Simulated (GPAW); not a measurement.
# GaAs (P6_3mc) in GPAW: settings compared

The runs below take GaAs through equation of state, band structure, with PBE, LDA, TPSS.

Program: GPAW 26.7.0. These are calculated values, not measurements. Logs are shortened: lines on timing, memory, paths and dates and some standing lists are left out, and cuts for length are marked. The log counts tension as positive stress, the text compression.

### 1 Starting point

Symmetry: P6_3mc, No. 186, hexagonal system. The conventional cell has a = 3.994 Å, b = 3.994 Å, c = 6.586 Å, α = 90.00°, β = 90.00°, γ = 120.00°. As (site symmetry 3m) has 4 Ga at 2.45 to 2.46 Å as nearest neighbours. Around Ga (site symmetry 3m) lie 4 As at 2.45 to 2.46 Å.

Measurements of this composition are mostly on another form, of space group No. 216.

### 2 Equation of state, PBE

run.py

```python
from ase.eos import EquationOfState
from ase.io import Trajectory, read
from ase.units import GPa
from gpaw import GPAW

atoms = read('GaAs.cif')

traj = Trajectory('eos.traj', 'w')
volumes, energies = [], []
for x in [0.94, 0.96, 0.98, 1.0, 1.02, 1.04, 1.06]:
    a = atoms.copy()
    a.set_cell(atoms.cell * x**(1 / 3), scale_atoms=True)
    calc = GPAW(mode='lcao',
                h=0.18,
                basis='dz(dzp)',
                xc='PBE',
                kpts={'size': (6, 6, 3), 'gamma': True},
                occupations={'name': 'fermi-dirac', 'width': 0.05},
                convergence={'density': 1e-05, 'energy': 1e-05},
                maxiter=150,
                txt=f'eos-{x:.2f}.txt')
    a.calc = calc
    energies.append(a.get_potential_energy(force_consistent=True))
    volumes.append(a.get_volume())
    calc.write(f'eos-{x:.2f}.gpw')
    traj.write(a)
    print(f'{x:.2f} {volumes[-1]:10.4f} A^3 {energies[-1]:14.6f} eV', flush=True)

v0, e0, B = EquationOfState(volumes, energies, eos='birchmurnaghan').fit()
print(f'V0 = {v0:.4f} A^3, E0 = {e0:.6f} eV, B0 = {B / GPa:.2f} GPa')
```

GaAs.cif

```cif
data_GaAs
_cell_length_a 3.99359044
_cell_length_b 3.99359044
_cell_length_c 6.58610919
_cell_angle_alpha 90.00000000
_cell_angle_beta 90.00000000
_cell_angle_gamma 120.00000000
_space_group_name_H-M_alt 'P1'
_space_group_name_Hall 'P 1'
_space_group_IT_number 1
loop_
_space_group_symop_operation_xyz
'x,y,z'
loop_
_atom_site_label
_atom_site_type_symbol
_atom_site_symmetry_multiplicity
_atom_site_Wyckoff_symbol
_atom_site_fract_x
_atom_site_fract_y
_atom_site_fract_z
_atom_site_occupancy
As1 As 1 a 0.6666666667 0.3333333333 0.8740159000 1
As2 As 1 a 0.3333333333 0.6666666667 0.3740159000 1
Ga1 Ga 1 a 0.6666666667 0.3333333333 0.4999841000 1
Ga2 Ga 1 a 0.3333333333 0.6666666667 0.9999841000 1
```

Potentials or basis: GPAW PAW data sets (gpaw-data 1.2.1), lcao:dz(dzp).

Started as:

```
OMP_NUM_THREADS=1 python run.py
```

The log of the run:

```text
__  _  _
 | _ |_)|_||  |
 |__||  | ||/\| - 26.7.0

Input parameters:
  mode=LCAO(),
  basis={'default': 'dz(dzp)'},
  convergence={'density': 1e-05, 'energy': 1e-05},
  h=0.18,
  kpts=MonkhorstPack(size=(6, 6, 3), gamma=True),
  maxiter=150,
  occupations=Occupations(name='fermi-dirac', width=0.05),
  xc=XC(name='PBE')

        Ga
            As

            Ga
        As

Atoms  # Å, Bohr magnetons
|   | symbol |         x |        y |        z |    initial magnetic moments |
|---|--------|-----------|----------|----------|-----------------------------|
| 0 |     As |  1.956033 | 1.129316 | 5.638854 | ( 0.0000,  0.0000,  0.0000) |
| 1 |     As | -0.000000 | 2.258632 | 2.413024 | ( 0.0000,  0.0000,  0.0000) |
| 2 |     Ga |  1.956033 | 1.129316 | 3.225728 | ( 0.0000,  0.0000,  0.0000) |
| 3 |     Ga | -0.000000 | 2.258632 | 6.451558 | ( 0.0000,  0.0000,  0.0000) |

Unit cell  # Å
| periodic |         x |        y |        z |  lengths |     angles |
|----------|-----------|----------|----------|----------|------------|
|      yes |  3.912066 | 0.000000 | 0.000000 | 3.912066 |  90.000000 |
|      yes | -1.956033 | 3.387948 | 0.000000 | 3.912066 |  90.000000 |
|      yes |  0.000000 | 0.000000 | 6.451661 | 6.451661 | 120.000000 |

Number of symmetries: 6
Symmetry operations  # r_c * U_cc + t_c -> r_c
|   | kind |            matrix            |
|---|------|------------------------------|
| 0 |  σ   |  1, 1, 0,  0,-1, 0,  0, 0, 1 |
| 1 |  E   |  1, 0, 0,  0, 1, 0,  0, 0, 1 |
| 2 |  C3  |  0, 1, 0, -1,-1, 0,  0, 0, 1 |
| 3 |  σ   |  0,-1, 0, -1, 0, 0,  0, 0, 1 |
| 4 |  σ   | -1, 0, 0,  1, 1, 0,  0, 0, 1 |
| 5 |  C3  | -1,-1, 0,  1, 0, 0,  0, 0, 1 |

BZ-sampling:
  Number of BZ points: 108
  Number of IBZ points: 17

  Monkhorst-Pack size: [6, 6, 3]
  Monkhorst-Pack shift: [0.08333333333333333, 0.08333333333333333, 0.0]

K-points  # in reciprocal-cell coordinates
|     |                                coordinates |     weight |
|-----|--------------------------------------------|------------|
|   0 | (  0.00000000,   0.00000000,   0.00000000) | 0.00925926 |
|   1 | (  0.00000000,   0.00000000,   0.33333333) | 0.01851852 |
|   2 | (  0.16666667,   0.00000000,  -0.33333333) | 0.05555556 |
|   3 | (  0.16666667,   0.00000000,   0.00000000) | 0.05555556 |
|   4 | (  0.16666667,   0.00000000,   0.33333333) | 0.05555556 |
|   5 | (  0.33333333,  -0.16666667,   0.00000000) | 0.05555556 |
|   6 | (  0.33333333,  -0.16666667,   0.33333333) | 0.11111111 |
|   7 | (  0.33333333,   0.00000000,  -0.33333333) | 0.05555556 |
|   8 | (  0.33333333,   0.00000000,   0.00000000) | 0.05555556 |
|   9 | (  0.33333333,   0.00000000,   0.33333333) | 0.05555556 |
| ... |                                            |            |
|  16 | (  0.50000000,   0.50000000,   0.33333333) | 0.05555556 |

basis functions: 32
Spin-components: 1 (collinear spins)
Bands:           14
Projectors:      20
Spin-degeneracy: 2
Datatype:        <class 'complex'>

Parallelization:
  kpt:    1
  domain: 1
  band:   1

Density:
  Valence electrons: 16.0
  Components: 1
  Grid points: [20 20 36]
  Charge: 0.0  # |e|

Potential:
  Grid points: [20 20 36]

species:
  As:
    name:    Arsenic
    Z:       33.0
    valence: 5
    core:    28
    charge:  0.0  # [|e|]
    compensation charges:
      type: gauss
      rc: 0.33  # [Å]
      lmax: 2
    cutoffs:
      filter: 1.87  # [Å]
      core: 2.96  # [Å]
    projectors
    | kind |    occ | energy [eV] | rcut [Å] |
    |------|--------|-------------|----------|
    |   4s |  2.000 |     -14.487 |    1.058 |
    |   4p |  3.000 |      -5.196 |    1.058 |
    |    s |        |      12.725 |    1.058 |
    |    p |        |      22.016 |    1.058 |
    |    d |        |       0.000 |    1.058 |

    LCAO basis set for As:
      Name: dz(dzp)
      File: <dir>
      Number of radial functions: 4
      Number of spherical harmonics: 8
        l=0, rc=6.1250 Bohr: 4s-sz confined orbital
        l=1, rc=7.9531 Bohr: 4p-sz confined orbital
        l=0, rc=3.4219 Bohr: 4s-dz split-valence wave
        l=1, rc=4.6094 Bohr: 4p-dz split-valence wave
      Number of RI-basis functions 0

  Ga:
    name:    Gallium
    Z:       31.0
    valence: 3
    core:    28
    charge:  0.0  # [|e|]
    compensation charges:
      type: gauss
      rc: 0.37  # [Å]
      lmax: 2
    cutoffs:
      filter: 2.06  # [Å]
      core: 4.17  # [Å]
    projectors
    | kind |    occ | energy [eV] | rcut [Å] |
    |------|--------|-------------|----------|
    |   4s |  2.000 |      -8.945 |    1.164 |
    |   4p |  1.000 |      -2.580 |    1.164 |
    |    s |        |      18.266 |    1.164 |
    |    p |        |      24.631 |    1.164 |
    |    d |        |       0.000 |    1.164 |

    LCAO basis set for Ga:
      Name: dz(dzp)
      File: <dir>
      Number of radial functions: 4
      Number of spherical harmonics: 8
        l=0, rc=7.2656 Bohr: 4s-sz confined orbital
        l=1, rc=10.3438 Bohr: 4p-sz confined orbital
        l=0, rc=4.1406 Bohr: 4s-dz split-valence wave
        l=1, rc=6.0938 Bohr: 4p-dz split-valence wave
      Number of RI-basis functions 0

Reference energy: -228775.290258  # eV

eigensolver:
  <gpaw.new.lcao.eigensolver.LCAOEigensolver object>
density mixing:
  MSR1-Mixer
  Pratt-step length: 0.05
  Maximum mixing coefficient: 0.75
  Old densities: 10
  SVD Regularization: 0.005
  Good broyden scale: 1.0
  Trust region scale: 1.0
  Backstep threshold: 4.0
  History deletion threshold: 6.0
  Fourier metric: weight=20.0, sigma=0.015

occupation numbers:
  Fermi-Dirac:
    width: 0.0500  # eV

FastPoissonSolver using
    Stencil: 8*3+1=25 point O(h^6) finite-difference Laplacian
    FFT axes: [np.int64(0), np.int64(1), np.int64(2)]
    FST axes: []

xc functional:
  name: PBE with 2 nearest neighbor stencil
interpolation: tri-quintic # 5. degree polynomial

        Ga
            As

            Ga
        As

Atoms  # Å, Bohr magnetons
|   | symbol |         x |        y |        z |    initial magnetic moments |
|---|--------|-----------|----------|----------|-----------------------------|
| 0 |     As |  1.956033 | 1.129316 | 5.638854 | ( 0.0000,  0.0000,  0.0000) |
| 1 |     As | -0.000000 | 2.258632 | 2.413024 | ( 0.0000,  0.0000,  0.0000) |
| 2 |     Ga |  1.956033 | 1.129316 | 3.225728 | ( 0.0000,  0.0000,  0.0000) |
| 3 |     Ga | -0.000000 | 2.258632 | 6.451558 | ( 0.0000,  0.0000,  0.0000) |

Unit cell  # Å
| periodic |         x |        y |        z |  lengths |     angles |
|----------|-----------|----------|----------|----------|------------|
|      yes |  3.912066 | 0.000000 | 0.000000 | 3.912066 |  90.000000 |
|      yes | -1.956033 | 3.387948 | 0.000000 | 3.912066 |  90.000000 |
|      yes |  0.000000 | 0.000000 | 6.451661 | 6.451661 | 120.000000 |

Number of symmetries: 6
Symmetry operations  # r_c * U_cc + t_c -> r_c
|   | kind |            matrix            |
|---|------|------------------------------|
| 0 |  σ   |  1, 1, 0,  0,-1, 0,  0, 0, 1 |
| 1 |  E   |  1, 0, 0,  0, 1, 0,  0, 0, 1 |
| 2 |  C3  |  0, 1, 0, -1,-1, 0,  0, 0, 1 |
| 3 |  σ   |  0,-1, 0, -1, 0, 0,  0, 0, 1 |
| 4 |  σ   | -1, 0, 0,  1, 1, 0,  0, 0, 1 |
| 5 |  C3  | -1,-1, 0,  1, 0, 0,  0, 0, 1 |

BZ-sampling:
  Number of BZ points: 108
  Number of IBZ points: 17

  Monkhorst-Pack size: [6, 6, 3]
  Monkhorst-Pack shift: [0.08333333333333333, 0.08333333333333333, 0.0]

K-points  # in reciprocal-cell coordinates
|     |                                coordinates |     weight |
|-----|--------------------------------------------|------------|
|   0 | (  0.00000000,   0.00000000,   0.00000000) | 0.00925926 |
|   1 | (  0.00000000,   0.00000000,   0.33333333) | 0.01851852 |
|   2 | (  0.16666667,   0.00000000,  -0.33333333) | 0.05555556 |
|   3 | (  0.16666667,   0.00000000,   0.00000000) | 0.05555556 |
|   4 | (  0.16666667,   0.00000000,   0.33333333) | 0.05555556 |
|   5 | (  0.33333333,  -0.16666667,   0.00000000) | 0.05555556 |
|   6 | (  0.33333333,  -0.16666667,   0.33333333) | 0.11111111 |
|   7 | (  0.33333333,   0.00000000,  -0.33333333) | 0.05555556 |
|   8 | (  0.33333333,   0.00000000,   0.00000000) | 0.05555556 |
|   9 | (  0.33333333,   0.00000000,   0.33333333) | 0.05555556 |
| ... |                                            |            |
|  16 | (  0.50000000,   0.50000000,   0.33333333) | 0.05555556 |

basis functions: 32
Spin-components: 1 (collinear spins)
Bands:           14
Projectors:      20
Spin-degeneracy: 2
Datatype:        <class 'complex'>

Parallelization:
  kpt:    1
  domain: 1
  band:   1

Density:
  Valence electrons: 16.0
  Components: 1
  Grid points: [20 20 36]
  Charge: 0.0  # |e|

Potential:
  Grid points: [20 20 36]

species:
  As:
    name:    Arsenic
    Z:       33.0
    valence: 5
    core:    28
    charge:  0.0  # [|e|]
    compensation charges:
      type: gauss
      rc: 0.33  # [Å]
      lmax: 2
    cutoffs:
      filter: 1.87  # [Å]
      core: 2.96  # [Å]
    projectors
    | kind |    occ | energy [eV] | rcut [Å] |
    |------|--------|-------------|----------|
    |   4s |  2.000 |     -14.487 |    1.058 |
    |   4p |  3.000 |      -5.196 |    1.058 |
    |    s |        |      12.725 |    1.058 |
    |    p |        |      22.016 |    1.058 |
    |    d |        |       0.000 |    1.058 |

    LCAO basis set for As:
      Name: dz(dzp)
      File: <dir>
      Number of radial functions: 4
      Number of spherical harmonics: 8
        l=0, rc=6.1250 Bohr: 4s-sz confined orbital
        l=1, rc=7.9531 Bohr: 4p-sz confined orbital
        l=0, rc=3.4219 Bohr: 4s-dz split-valence wave
        l=1, rc=4.6094 Bohr: 4p-dz split-valence wave
      Number of RI-basis functions 0

  Ga:
    name:    Gallium
    Z:       31.0
    valence: 3
    core:    28
    charge:  0.0  # [|e|]
    compensation charges:
      type: gauss
      rc: 0.37  # [Å]
      lmax: 2
    cutoffs:
      filter: 2.06  # [Å]
      core: 4.17  # [Å]
    projectors
    | kind |    occ | energy [eV] | rcut [Å] |
    |------|--------|-------------|----------|
    |   4s |  2.000 |      -8.945 |    1.164 |
    |   4p |  1.000 |      -2.580 |    1.164 |
    |    s |        |      18.266 |    1.164 |
    |    p |        |      24.631 |    1.164 |
    |    d |        |       0.000 |    1.164 |

    LCAO basis set for Ga:
      Name: dz(dzp)
      File: <dir>
      Number of radial functions: 4
      Number of spherical harmonics: 8
        l=0, rc=7.2656 Bohr: 4s-sz confined orbital
        l=1, rc=10.3438 Bohr: 4p-sz confined orbital
        l=0, rc=4.1406 Bohr: 4s-dz split-valence wave
        l=1, rc=6.0938 Bohr: 4p-dz split-valence wave
      Number of RI-basis functions 0

Reference energy: -228775.290258  # eV

eigensolver:
  <gpaw.new.lcao.eigensolver.LCAOEigensolver object>
density mixing:
  MSR1-Mixer
  Pratt-step length: 0.05
  Maximum mixing coefficient: 0.75
  Old densities: 10
  SVD Regularization: 0.005
  Good broyden scale: 1.0
  Trust region scale: 1.0
  Backstep threshold: 4.0
  History deletion threshold: 6.0
  Fourier metric: weight=20.0, sigma=0.015

occupation numbers:
  Fermi-Dirac:
    width: 0.0500  # eV

FastPoissonSolver using
    Stencil: 8*3+1=25 point O(h^6) finite-difference Laplacian
    FFT axes: [np.int64(0), np.int64(1), np.int64(2)]
    FST axes: []

xc functional:
  name: PBE with 2 nearest neighbor stencil
interpolation: tri-quintic # 5. degree polynomial

convergence criteria:
- Maximum integral of absolute [dens]ity change: 1e-05 electrons / valence electron
- Maximum [total energy] change in last 3 cyles: 1e-05 eV / valence electron
- Maximum integral of absolute [eigenst]ate change: 4e-08 eV^2 / valence electron
maximum number of iterations: 150

SCF iterations
|iter     | |      energy | eigst |  dens |
|---------|-|-------------|-------|-------|
|iter:   1| |  -15.461093 |      c|       |
|iter:   2| |  -15.447094 |      c| -1.03 |
|iter:   3| |  -15.403835 |      c| -1.06 |
|iter:   4| |  -15.406586 |      c| -1.66 |
|iter:   5| |  -15.406774 |      c| -2.24 |
|iter:   6| |  -15.406774 |      c| -3.89 |
|iter:   7| |  -15.406774c|      c| -4.27 |
|iter:   8| |  -15.406774c|      c| -5.33c|

Converged in 8 steps
Energy contributions relative to reference atoms: (reference = -228775.290258)

Energy contributions:
  Kinetic:          83.219509
  Coulomb:         -73.112760
  Zero:              0.114814
  External:          0.000000
  Xc:              -25.628338
  Entropy:          -0.000002
  Spinorbit:         0.000000
  ----------------------------
  Free energy:     -15.406775
  Extrapolated:    -15.406774

dipole moment: (0.000000, -0.000000, 20.548103)  # |e|*Ang

Fermi level: 6.162
Eigenvalues  # (at kpt = [0.000, 0.000, 0.000])
| band index |      eig [eV] | occ [0-2] |
|------------|---------------|-----------|
|          0 |        -7.636 |     2.000 |
|          1 |        -5.841 |     2.000 |
|          2 |        -1.441 |     2.000 |
|          3 |         4.285 |     2.000 |
|          4 |         4.285 |     2.000 |
|          5 |         5.479 |     2.000 |
|          6 |         5.657 |     2.000 |
|          7 |         5.657 |     2.000 |
|          8 |         6.636 |     0.000 |
|          9 |         6.742 |     0.000 |
|         10 |         9.607 |     0.000 |
|         11 |         9.607 |     0.000 |
|         12 |         9.949 |     0.000 |
|         13 |        11.847 |     0.000 |

Gap: 0.978 eV
Transition (v -> c):
  (s=0, k=0, n=7, [0.00, 0.00, 0.00]) -> (s=0, k=0, n=8, [0.00, 0.00, 0.00])
No difference between direct/indirect transitions
# Writing to eos-0.94.gpw (mode='')
```

Run time: 94 s. Hardware: 1 thread of Arm Neoverse V2, shared host; peak memory 0.25 GiB.

These settings aren't checked as converged: the numbers below hold their error.

What came out:

* Equilibrium volume: 24.31 Å³/atom (rough: see the caveat)
* Bulk modulus at fixed shape and positions: 61 GPa (rough)

Caveat: the real-space grid adds noise to forces; the minimum lies near or beyond the end of the volumes run; the cell was scaled at fixed shape and fractional positions, which overstates the stiffness of a crystal with free parameters, most of all of layers and chains; the basis of atomic orbitals isn't converged, which shifts pressures, moduli and gaps.

### 3 Band structure, LDA

run.py

```python
from ase.dft.bandgap import bandgap
from ase.io import read, write
from ase.units import GPa
from gpaw import GPAW, PW, setup_paths

setup_paths.insert(0, '.')

atoms = read('GaAs.xyz')

calc = GPAW(mode=PW(600),
            xc='LDA',
            kpts={'size': (6, 6, 3), 'gamma': True},
            occupations={'name': 'fermi-dirac', 'width': 0.05},
            nbands=18,
            convergence={'density': 1e-05, 'energy': 1e-05},
            maxiter=150,
            txt='gpaw.txt')
atoms.calc = calc
energy = atoms.get_potential_energy()
forces = atoms.get_forces()
stress = atoms.get_stress()
calc.write('gs.gpw')
write('result.traj', atoms)
print(f'Energy: {energy:.6f} eV')
print('Forces (eV/A):')
print(forces.round(4))
print('Stress (GPa):', (stress / GPa).round(3))
print('Fermi level:', round(calc.get_fermi_level(), 4), 'eV')
print(f'Gap: {bandgap(calc)[0]:.4f} eV, direct: {bandgap(calc, direct=True)[0]:.4f} eV')

path = atoms.cell.bandpath('GMKGALHA,LM,KH', npoints=80, eps=1e-4)
bs_calc = calc.fixed_density(kpts=path, symmetry='off', nbands=34,
                             convergence={'bands': 'CBM+6.0', 'eigenstates': 1e-6}, txt='bands.txt')
bs = bs_calc.band_structure()
bs.write('bs.json')
print(f'Gap on the path: {bandgap(bs_calc)[0]:.4f} eV')
```

GaAs.xyz

```xyz
4
Lattice="3.9935904432 0.0000000000 0.0000000000 -1.9967952216 3.4585507761 0.0000000000 0.0000000000 0.0000000000 6.5861091900" Properties=species:S:1:pos:R:3 pbc="T T T"
As     1.9967952218      1.1528502586      5.7563641512
As    -0.0000000002      2.3057005175      2.4633095562
Ga     1.9967952218      1.1528502586      3.2929498759
Ga    -0.0000000002      2.3057005175      6.5860044709
```

Potentials or basis: PAW data sets generated in the run's folder for this functional, pw.

Started as:

```
gpaw-setup -f LDA As Ga
OMP_NUM_THREADS=1 python run.py
```

It took 45 s on 1 thread of INTEL XEON PLATINUM 8581C at 2.30GHz (Emerald Rapids), shared host; peak memory 0.4 GiB.

It converged, with:

* Free energy: -19.1430 eV
* Pressure: -1.4 GPa
* Largest force: 0.010 eV/Å
* Band gap on the k mesh: 0.31 eV, direct
* Band gap along the path: 0.31 eV, direct

Forces in eV/Å, atoms in the order of the input:
```
As   0.000  0.000 -0.010
As   0.000  0.000 -0.010
Ga   0.000  0.000  0.010
Ga   0.000  0.000  0.010
```

Stress tensor (GPa, compression positive):
```
-1.32  0.00  0.00
 0.00 -1.32  0.00
 0.00  0.00 -1.49
```

Levels at the corners of the path, in eV from the valence-band top:
| point | band 5 | band 6 | band 7 | band 8 | band 9 | band 10 | band 11 | band 12 |
| --- | --- | --- | --- | --- | --- | --- | --- | --- |
| Γ | -1.25 | -0.19 | 0.00 | 0.00 | 0.31 | 0.59 | 3.46 | 3.46 |
| M | -4.13 | -2.72 | -2.45 | -1.22 | 1.22 | 2.21 | 3.72 | 4.54 |
| K | -4.56 | -3.08 | -3.08 | -2.85 | 2.12 | 4.67 | 4.67 | 6.23 |
| Γ | -1.25 | -0.19 | 0.00 | 0.00 | 0.31 | 0.59 | 3.46 | 3.46 |
| A | -0.71 | -0.71 | -0.71 | -0.71 | 1.33 | 1.33 | 4.28 | 4.28 |
| L | -2.22 | -2.22 | -2.10 | -2.10 | 1.18 | 1.18 | 2.86 | 2.86 |
| H | -3.88 | -3.88 | -1.75 | -1.75 | 1.97 | 1.97 | 4.65 | 4.65 |
| A | -0.71 | -0.71 | -0.71 | -0.71 | 1.33 | 1.33 | 4.28 | 4.28 |
| L | -2.22 | -2.22 | -2.10 | -2.10 | 1.18 | 1.18 | 2.86 | 2.86 |
| M | -4.13 | -2.72 | -2.45 | -1.22 | 1.22 | 2.21 | 3.72 | 4.54 |
| K | -4.56 | -3.08 | -3.08 | -2.85 | 2.12 | 4.67 | 4.67 | 6.23 |
| H | -3.88 | -3.88 | -1.75 | -1.75 | 1.97 | 1.97 | 4.65 | 4.65 |

As with any semilocal functional, this LDA gap is likely too small.

(Part 1 of 2 ends here.)
